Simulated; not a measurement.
Crystal: CuCl2.

```xyz
3
Lattice="-2.2549 2.2549 6.8599 2.2549 -2.2549 6.8599 2.2549 2.2549 -6.8599" Properties=species:S:1:pos:R:3 pbc="T T T"
Cu    0.0000    0.0000    0.0000
Cl    2.2549    0.0000    0.0000
Cl    0.0000    2.2549    0.0000
```

Measurements of this composition are mostly on another form, of space group No. 12.

* Program: an electronic-structure code
* Task: relaxation of cell and atoms
* Functional: r2SCAN
* Dispersion: D4
* Potentials or basis: built-in PAW
* Cutoff: 500 eV (not typed: the program's choice for these potentials)
* k mesh: 8 × 8 × 8
* Occupations: fermi-dirac, width 0.05 eV
* Spin: no spin polarisation

At the start: volume 46.50 Å³/atom.

Problem. How do energy, volume and symmetry change on relaxing?

Solution. It ends after 16 steps and the volume is 24.56 Å³/atom (-47.2 %); space group I4/mmm (No. 139, to 0.05 Å).

Step by step:
```
step  energy change (eV)  largest force (eV/Å)  volume (Å³)
   1              0.0000                0.0000       139.51
   2             -0.0024                0.0000       138.29
   3             -0.0042                0.0000       135.96
   4             -0.0091                0.0000       130.91
   5             -0.0107                0.0000       128.54
   6             -0.0162                0.0000       120.68
   7             -0.0271                0.0000       113.97
   8             -0.0426                0.0000       107.38
   9             -0.0637                0.0000       100.98
  10             -0.0919                0.0000        94.48
  11             -0.1277                0.0000        87.94
  12             -0.1683                0.0000        81.34
  13             -0.1988                0.0000        74.69
  14             -0.2010                0.0000        73.84
  15             -0.2010                0.0000        73.67
  16             -0.1988                0.0000        73.67
```

Final structure:
```cif
data_structure
_symmetry_space_group_name_H-M 'P 1'
_symmetry_Int_Tables_number 1
_cell_length_a 4.8459
_cell_length_b 4.8459
_cell_length_c 4.8459
_cell_angle_alpha 124.886
_cell_angle_beta 124.886
_cell_angle_gamma 81.726
_cell_volume 73.67
loop_
_atom_site_label
_atom_site_type_symbol
_atom_site_fract_x
_atom_site_fract_y
_atom_site_fract_z
_atom_site_occupancy
Cu1 Cu 0.00000 0.00000 0.00000 1
Cl1 Cl 0.00000 0.50000 0.50000 1
Cl2 Cl 0.50000 0.00000 0.50000 1
```

Caveat: the volume moved by over 15 %; the plane-wave basis is chosen anew once the cell has moved, so the energies of steps on either side of that aren't comparable; an odd number of electrons without spin polarisation forces a metal; a magnetic or distorted state may lie lower; the run has no spin polarisation; pairwise dispersion overbinds metals, which lowers pressure and volume; the PAW data sets come from PBE, with cores solved anew for the run's functional, which leaves a small shift of forces and pressure.

Run time: the r2SCAN+D4 cell relaxation behind this (3 atoms in its input) took 6.5 min of wall time on 2 threads of AMD EPYC 7R43 (Zen 3), with a peak memory of 0.9 GiB. Launch command: `dft run input.yaml --threads 2 --pin off --max-ram 5632MiB --backend cpu --events-out ev --progress --plain --runs-dir out`. The host was shared with other jobs. The program was a development build.
